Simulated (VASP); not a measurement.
Runs of VASP 6.6.1 on ScS. All rows change the cell; the cell of one of them follows. Symmetry: Fm-3m, No. 225, cubic system. The conventional cell has a = 5.061 Å, b = 5.061 Å, c = 5.061 Å, α = 90.00°, β = 90.00°, γ = 90.00°. Around Sc (site symmetry m-3m) lie 6 S at 2.53 Å. S (site symmetry m-3m) has 6 Sc at 2.53 Å as nearest neighbours. 

```tsv
cell	gap on the mesh (eV)	pressure (GPa)
volume scaled by 0.94	none	11.4
volume scaled by 1.06	none	-2.5
volume scaled by 1.04	none	-0.7
volume scaled by 0.96	none	(a)
```

Alike in all rows: task single point; level PBE; potentials or basis VASP PAW PBE potentials, release 64 (Sc_sv, S); no spin polarisation; k mesh 9 × 9 × 9; cutoff (eV) 520; smearing fermi-dirac 0.05 eV.

**Question.** Fill in the values left out.

**Answer.** (a) 8.5.

A gap of «none» marks a metal or a gap under the smearing width.

Cost: 4 timed runs behind this (PBE single point; inputs of 2 atoms) took 14 to 18 s of wall time each, on one MPI rank of Intel Xeon Platinum 8488C (Sapphire Rapids). Launch command: `mpirun -np 1 vasp_std > vasp.out`. The hosts were shared with other jobs, which can slow a run.
